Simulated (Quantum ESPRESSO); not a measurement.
A run of Quantum ESPRESSO 7.5:

pw.in

```
&CONTROL
  calculation = 'scf'
  prefix = 'pwscf'
  outdir = './tmp'
  pseudo_dir = './pseudo'
  tprnfor = .true.
  tstress = .true.
  disk_io = 'nowf'
/
&SYSTEM
  ibrav = 0
  nat = 3
  ntyp = 2
  ecutwfc = 55
  ecutrho = 440
  nbnd = 21
  occupations = 'smearing'
  smearing = 'fd'
  degauss = 0.00367493
/
&ELECTRONS
  conv_thr = 6d-10
  electron_maxstep = 120
  mixing_beta = 0.5
/
ATOMIC_SPECIES
Se    78.9710 Se_pbe_v1.uspp.F.UPF
Cu    63.5460 Cu.paw.z_11.ld1.psl.v1.0.0-low.upf
CELL_PARAMETERS angstrom
   0.0000000000    2.9200000000    2.9200000000
   2.9200000000    0.0000000000    2.9200000000
   2.9200000000    2.9200000000    0.0000000000
ATOMIC_POSITIONS crystal
Se     0.0000000000    0.0000000000    0.0000000000
Cu     0.5000000000    0.5000000000    0.5000000000
Cu     0.7500000000    0.7500000000    0.7500000000
K_POINTS automatic
8 8 8 0 0 0
```

Potentials or basis: SSSP 1.3 efficiency PBE.

Command:

```sh
$ OMP_NUM_THREADS=1 pw.x -in pw.in > pw.out
```

Hardware: 1 thread of Intel(R) Xeon(R) Platinum 8375C CPU @ 2.90GHz (Ice Lake), on a shared host.

Estimate the wall time of this run.

Wall time 48 s on 1 thread of Intel(R) Xeon(R) Platinum 8375C CPU @ 2.90GHz (Ice Lake), on a shared host, peak memory 0.25 GiB. Counts: scf iterations 10, bands 21, k points 29, g dense 52345.
